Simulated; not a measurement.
Comparing deformations in GaAs

Computed with DFT PBE, scalar-relativistic, plane waves, PAW. Settings: plane waves to 420 eV, k-mesh 10×10×10 (Γ-centred), Gaussian smearing 0.03 eV. No spin polarisation. Energies are free energies at this smearing, counted from the undisturbed cell; pressure is positive in compression.

Reference structure (relaxed at this level):

```yaml
crystal:
  lattice:
    - [0.00000, 2.87269, 2.87269]
    - [2.87269, 0.00000, 2.87269]
    - [2.87269, 2.87269, 0.00000]
  atoms:
    - { symbol: Ga, position: [0.00000, 0.00000, 0.00000] }
    - { symbol: As, position: [0.75000, 0.75000, 0.75000] }
```

The cell is strained by ε times a Voigt pattern (xx, yy, zz, yz, xz, xy; engineering shear) with fractional coordinates fixed. τ = (1/V0) dE/dε comes from the stress tensor. Of each scan, only the three points used here are listed.

```csv
pattern,ε,τ (GPa)
"(1, 1, 0, 0, 0, 0)",-0.0250,-7.76
"(1, 1, 0, 0, 0, 0)",0.0000,0.02
"(1, 1, 0, 0, 0, 0)",0.0250,6.31
"(0, 0, 1, 0, 0, 0)",-0.0050,-0.49
"(0, 0, 1, 0, 0, 0)",0.0000,0.01
"(0, 0, 1, 0, 0, 0)",0.0050,0.50
"(1, -1, 0, 0, 0, 0)",-0.0187,-2.16
"(1, -1, 0, 0, 0, 0)",0.0000,0.00
"(1, -1, 0, 0, 0, 0)",0.0187,2.16
```

Problem. Which constants do the scans give, and which deformation costs least for the same size of strain tensor?

Solution. The slope dτ/dε at zero (parabola through three points) is pᵀCp: (1, 1, 0, 0, 0, 0) gives 2(C11 + C12) = 281 GPa; (0, 0, 1, 0, 0, 0) gives C11 = 100 GPa; (1, -1, 0, 0, 0, 0) gives 2(C11 − C12) = 116 GPa. The size of the strain tensor, ε:ε, is ε² times 2.0, 1.0, 2.0. Per unit of it the stiffnesses are 141, 100, 58 GPa, so (1, -1, 0, 0, 0, 0) is the softest of these: at ε:ε = (1 %)² the quadratic term costs 0.43 meV/atom against 1.04 for the stiffest.

Problem. What else follows for this cubic crystal?

Solution. From the unrounded slopes C11 = 99.6 and C12 = 41.2 GPa, so B = (C11 + 2 C12)/3 = 61 GPa and the Poisson ratio for a pull along a cube edge is C12/(C11 + C12) = 0.29. Symmetry also asks 2(C11 − C12) = 117 GPa, against 116 from its own scan.

The gap closes along the scan, which can put kinks into the curve.

Cost: 42 of the runs behind this (PBE single point; inputs of 2 atoms) took 2.8 to 12 s of wall time each (median 7.5 s), on 1 to 2 threads of Intel Xeon Platinum 8375C (Ice Lake) or Intel Xeon at 2.5 GHz (Skylake/Cascade Lake). Launch command of the longest: `dft run input.yaml --threads 1 --pin off --max-ram 2560MiB --backend cpu --events-out ev --progress --plain --runs-dir out`. The hosts were shared, so the times are rough. The program was a development build.
